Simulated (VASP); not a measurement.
A run of VASP 6.6.1 is set up as follows.

Contents of INCAR:

```
SYSTEM = LiTaO3
PREC = Accurate ; ENCUT = 600
EDIFF = 1E-7 ; ISMEAR = 0
SIGMA = 0.03 ; LREAL = .False.
LASPH = .True. ; NELM = 80
ALGO = Normal ; ISIF = 3
LWAVE = .False. ; LCHARG = .False.
GGA = PE ; IVDW = 12
IBRION = 2 ; NSW = 90
EDIFFG = -0.005 ; KPAR = 4
```

KPOINTS

```
regular mesh
0
Gamma
  6 6 6
  0 0 0
```

Contents of POSCAR:

```
LiTaO3                                  
1.0
    2.5697225696      1.4836300173      4.6075409875
   -2.5697225696      1.4836300173      4.6075409875
   -0.0000000000     -2.9672600346      4.6075409875
  Li              Ta              O             
     2     2     6
Direct
     0.2825496325533446    0.2825496325533446    0.2825496325533446
     0.7825496325533446    0.7825496325533446    0.7825496325533446
     0.9998130487335327    0.9998130487335327    0.9998130487335327
     0.4998130487335328    0.4998130487335328    0.4998130487335328
     0.1133405557340037    0.3698027993064953    0.7255939636726266
     0.7255939636726266    0.1133405557340037    0.3698027993064953
     0.3698027993064953    0.7255939636726266    0.1133405557340037
     0.2255939636726265    0.8698027993064952    0.6133405557340037
     0.8698027993064953    0.6133405557340037    0.2255939636726265
     0.6133405557340037    0.2255939636726266    0.8698027993064952
```

Potentials or basis: VASP PAW PBE potentials, release 64 (Li_sv, Ta_pv, O).

Run with:

```bash
$ cat potpaw_PBE.64/Li_sv/POTCAR potpaw_PBE.64/Ta_pv/POTCAR potpaw_PBE.64/O/POTCAR > POTCAR
$ mpirun -np 4 vasp_std > vasp.out
```

Q: What does it give for the dispersion energy per atom?

A: -0.222 eV.

Q: Estimate the band gap on the k mesh.

A: 3.79 eV, indirect (least direct gap 3.82 eV).

Final structure:
```yaml
crystal:
  lattice:
    - [2.56913, 1.48329, 4.61035]
    - [-2.56913, 1.48329, 4.61035]
    - [0.00000, -2.96657, 4.61035]
  atoms:
    - { symbol: Li, position: [0.28261, 0.28261, 0.28261] }
    - { symbol: Li, position: [0.78261, 0.78261, 0.78261] }
    - { symbol: Ta, position: [0.99977, 0.99977, 0.99977] }
    - { symbol: Ta, position: [0.49977, 0.49977, 0.49977] }
    - { symbol: O, position: [0.11333, 0.36966, 0.72572] }
    - { symbol: O, position: [0.72572, 0.11333, 0.36966] }
    - { symbol: O, position: [0.36966, 0.72572, 0.11333] }
    - { symbol: O, position: [0.22572, 0.86966, 0.61333] }
    - { symbol: O, position: [0.86966, 0.61333, 0.22572] }
    - { symbol: O, position: [0.61333, 0.22572, 0.86966] }
```

Caveat: spin-orbit coupling is left out, which moves the levels of the heavy elements. A k mesh can miss the band edges.

The PBE+D3(BJ) cell relaxation behind this (10 atoms in its input) took 4 min (wall time) on 4 MPI ranks of AMD EPYC 7R13 (Zen 3). The host was shared with other jobs.
